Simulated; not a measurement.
# Structure optimisation: cadmium, hcp

Level of theory: DFT, r2SCAN, plane waves (500 eV) with PAW, scalar-relativistic. (PAW data from PBE, frozen cores regenerated.)

k-point mesh 12×12×6, Fermi-Dirac smearing 0.1 eV, no spin polarisation. Cell and atoms relax.

Starting structure:

```
CELL_PARAMETERS angstrom
2.97887 0.00000 0.00000
-1.48944 2.57978 0.00000
0.00000 0.00000 5.61765
ATOMIC_POSITIONS crystal
Cd 0.33333 0.66667 0.25000
Cd 0.66667 0.33333 0.75000
```

Q: What cell does the relaxation end in?

A: P6_3/mmc with a = 2.951 Å, c = 5.884 Å (c/a = 1.994); 22.19 Å³ per atom against 21.59 at the start (2.8 %).

Q: How much energy does the relaxation gain?

A: 9.7 meV per atom.

Path of the relaxation (the plane waves are chosen anew near the end, which can shift the energy a little):

```csv
step,E − E(final) (meV/atom),V (Å³/atom),P (GPa),max force (eV/Å)
0,9.66,21.585,0.60,0.000
1,1.96,22.022,-0.06,0.000
2,0.54,22.103,0.06,0.000
3,0.47,22.158,0.03,0.000
4,0.01,22.158,0.04,0.000
5,0.02,22.186,0.00,0.000
6,0.00,22.186,0.00,0.000
```

Run time: the r2SCAN relaxation behind this (2 atoms in its input) took 75 s of wall time on one thread (processor not recorded). The program was a development build.
